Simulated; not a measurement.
Zn2InGaO5: ¹⁷O NMR of the central transition

Cell: a computed structure from the Materials Project (it need not be an observed phase), taken as it stands.

```cif
data_Zn2InGaO5
_symmetry_space_group_name_H-M 'P6_3/mmc'
_symmetry_Int_Tables_number 194
_cell_length_a 3.3461
_cell_length_b 3.3461
_cell_length_c 22.7455
_cell_angle_alpha 90.000
_cell_angle_beta 90.000
_cell_angle_gamma 120.000
loop_
_atom_site_label
_atom_site_type_symbol
_atom_site_symmetry_multiplicity
_atom_site_Wyckoff_symbol
_atom_site_fract_x
_atom_site_fract_y
_atom_site_fract_z
Zn Zn 4 f 0.3333 0.6667 0.6354
In In 2 a 0.0000 0.0000 0.5000
Ga Ga 2 b 0.0000 0.0000 0.7500
O9 O 4 f 0.3333 0.6667 0.5481
O10 O 4 e 0.0000 0.0000 0.6622
O11 O 2 d 0.3333 0.6667 0.7500
```

One atom of each set is listed.

Computed with an electronic-structure code: DFT, PBE, plane waves and PAW, with spin–orbit coupling, 420 eV cutoff, Γ-centred 7×7×1 k-points, Fermi–Dirac smearing 0.02 eV.

¹⁷O has I = 5/2 and Q = -25.58 mb (Pyykkö 2018); at 35.2 T its Larmor frequency is ν₀ = 203.3 MHz. Only the quadrupole interaction is simulated: positions count from each site's isotropic chemical shift, and J coupling is left out, as are shift anisotropy and dipolar coupling, which fast spinning averages.

(1) What does the ¹⁷O spectrum (fast magic-angle spinning) show for each site?

Answers

(1) 

```json
{"site": "O9", "first shell": "1 Zn at 1.99 Å, 3 In at 2.22 Å", "C_Q (MHz)": "-0.679", "η": "0.00", "P_Q (MHz)": "0.679", "δ_QIS (ppm)": "-0.0670", "breadth (kHz)": "0.0292"}
{"site": "O10", "first shell": "1 Ga at 2.00 Å, 3 Zn at 2.03 Å", "C_Q (MHz)": "-0.838", "η": "0.00", "P_Q (MHz)": "0.838", "δ_QIS (ppm)": "-0.102", "breadth (kHz)": "0.0444"}
{"site": "O11", "first shell": "3 Ga at 1.93 Å; also 2 Zn at 2.61 Å", "C_Q (MHz)": "6.46", "η": "0.00", "P_Q (MHz)": "6.46", "δ_QIS (ppm)": "-6.06", "breadth (kHz)": "2.64"}
```

δ_QIS = −(ν_Q²/30ν₀²)[I(I+1) − 3/4](1 + η²/3) × 10⁶ ppm with ν_Q = 3|C_Q|/[2I(2I−1)]; it falls as 1/B₀² in ppm, and the breadth as 1/B₀ in kHz.

An axis of threefold or higher order runs through O9, O10 and O11, so V_zz lies along it and η is zero.

Timing: the run behind this (18 atoms in its input) needed 3.3 min on one thread of Arm Neoverse V2. Launch command: `dft run input.yaml --threads 1 --pin off --max-ram 2560MiB --backend cpu --events-out ev --progress --plain --runs-dir out`. The host was shared, so the time is rough. The program was a development build.
